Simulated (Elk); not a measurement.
# AgI (Iodargyrite) in Elk: the effect of functional

The system is AgI (Iodargyrite).

```
I Ag
1.0
     4.59000    0.00000    0.00000
    -2.29500    3.97506    0.00000
     0.00000    0.00000    7.52000
I Ag
2 2
Direct
  0.33333 0.66667 0.50000
  0.66667 0.33333 0.00000
  0.33333 0.66667 0.13000
  0.66667 0.33333 0.63000
```

Alike in all runs:

* Program: Elk 11.2.3 (patched build)
* Task: band structure
* Potentials or basis: APW+lo
* rgkmax: 8
* k mesh: 7 × 7 × 4
* Occupations: fermi-dirac, width 0.05 eV
* Spin: no spin polarisation

One run gave: gap on the mesh 2.92 eV. Which functional did it use?
A. LDA
B. TB-mBJ
C. PBEsol

B.

```tsv
functional	gap on the mesh (eV)
PBEsol	1.23
LDA	1.09
TB-mBJ	2.92
```

Caveats: spin-orbit coupling is left out, which moves the levels of the heavy elements; some core charge leaks from the spheres; this is a model potential without an energy functional, so only levels have meaning (some runs).

Wall time of the runs with 4 atoms in the input: LDA band structure, 37 s; PBEsol band structure, 38 s; TB-mBJ band structure, 3.8 min. They ran on 4 threads of AMD EPYC 9R45 (Zen 5). Launch command: `OMP_NUM_THREADS=4 elk`. This isn't a like-for-like benchmark. The hosts were shared, so the times are rough.
